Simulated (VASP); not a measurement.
MgSe: relaxation of cell and atoms with PBE

Crystal: MgSe.

```
Mg Se
1.0
     0.00000    2.99750    2.99750
     2.99750    0.00000    2.99750
     2.99750    2.99750    0.00000
Mg Se
1 1
Direct
  0.00000 0.00000 0.00000
  0.25000 0.25000 0.25000
```

The cell comes from a database or a generator and needn't be the stable form of this composition.

```json
{
 "Program": "VASP 6.6.1",
 "Task": "relaxation of cell and atoms",
 "Functional": "PBE",
 "Potentials or basis": "VASP PAW PBE potentials, release 64 (Mg, Se)",
 "Cutoff": "600 eV",
 "k mesh": "8 × 8 × 8",
 "Occupations": "gaussian, width 0.01 eV",
 "Spin": "no spin polarisation",
 "Target pressure": "50 GPa",
 "Dipole correction": "no",
 "Further INCAR settings": "ALGO = Fast; EDIFF = 1e-06; IBRION = 2; EDIFFG = -0.001; NSW = 80; ISIF = 3"
}
```

- Relaxed volume: 17.24 Å³/atom
- Relaxed cell: a = 3.653 Å, b = 3.653 Å, c = 3.653 Å, α = 60.00°, β = 60.00°, γ = 60.00°
- Space group after relaxing (to 0.05 Å): F-43m (No. 216)
- Energy change on relaxing (the enthalpy is what falls): +1033.1 meV/atom
- Ionic steps: 22
- Pressure after relaxing: 50.0 GPa
- Band gap on the k mesh: 2.69 eV, indirect (least direct gap 4.47 eV)

The path:
| step | energy change (eV) | largest force (eV/Å) | pressure (GPa) | volume (Å³) |
| --- | --- | --- | --- | --- |
| 1 | 0.0000 | 0.0000 | -0.04 | 53.87 |
| 2 | 53.5252 | 0.0000 | 1432.04 | 11.30 |
| 3 | 0.6555 | 0.0000 | 20.91 | 41.20 |
| 4 | 1.1408 | 0.0000 | 31.34 | 38.19 |
| 5 | 2.1492 | 0.0000 | 51.62 | 34.22 |
| 6 | 2.0431 | 0.0000 | 49.54 | 34.56 |
| 7 | 2.0435 | 0.0000 | 49.54 | 34.56 |
| 8 | 2.0446 | 0.0000 | 49.54 | 34.55 |
| 9 | 2.0447 | 0.0000 | 49.56 | 34.55 |
| 10 | 2.0447 | 0.0000 | 49.55 | 34.55 |
| 11 | 2.0447 | 0.0000 | 49.56 | 34.55 |
| 12 | 2.0447 | 0.0000 | 49.56 | 34.55 |
| 13 | 2.0448 | 0.0000 | 49.56 | 34.55 |
| 14 | 2.0450 | 0.0000 | 49.56 | 34.55 |
| 15 | 2.0454 | 0.0000 | 49.56 | 34.55 |
| 16 | 2.0461 | 0.0000 | 49.58 | 34.55 |
| 17 | 2.0476 | 0.0000 | 49.60 | 34.54 |
| 18 | 2.0505 | 0.0000 | 49.67 | 34.53 |
| 19 | 2.0564 | 0.0000 | 49.79 | 34.51 |
| 20 | 2.0683 | 0.0000 | 50.02 | 34.48 |
| 21 | 2.0672 | 0.0000 | 50.01 | 34.48 |
| 22 | 2.0662 | 0.0000 | 49.99 | 34.48 |

Final structure:
```
CELL_PARAMETERS angstrom
0.00000 2.58341 2.58341
2.58341 0.00000 2.58341
2.58341 2.58341 0.00000
ATOMIC_POSITIONS crystal
Mg 0.00000 0.00000 0.00000
Se 0.25000 0.25000 0.25000
```

Levels at points of the mesh, in eV from the valence-band top:
| k point | band 2 | band 3 | band 4 | band 5 | band 6 | band 7 |
| --- | --- | --- | --- | --- | --- | --- |
| (0.00, 0.00, 0.00) | 0.00 | 0.00 | 0.00 | 4.82 | 8.18 | 8.18 |
| (0.50, 0.00, 0.00) | -5.07 | -0.54 | -0.54 | 5.63 | 7.36 | 7.36 |
| (0.50, 0.50, 0.00) | -4.51 | -1.78 | -1.78 | 2.69 | 5.18 | 14.35 |

Wall time 110 s on 1 thread of Intel(R) Xeon(R) Platinum 8375C CPU @ 2.90GHz (Ice Lake), with other jobs on the host, peak memory 0.25 GiB.

Caveat: the cell is relaxed towards a set pressure, so the enthalpy falls and the energy may rise; the volume moved by over 15 % at a fixed basis, so the end points are rough. A k mesh can miss the band edges.
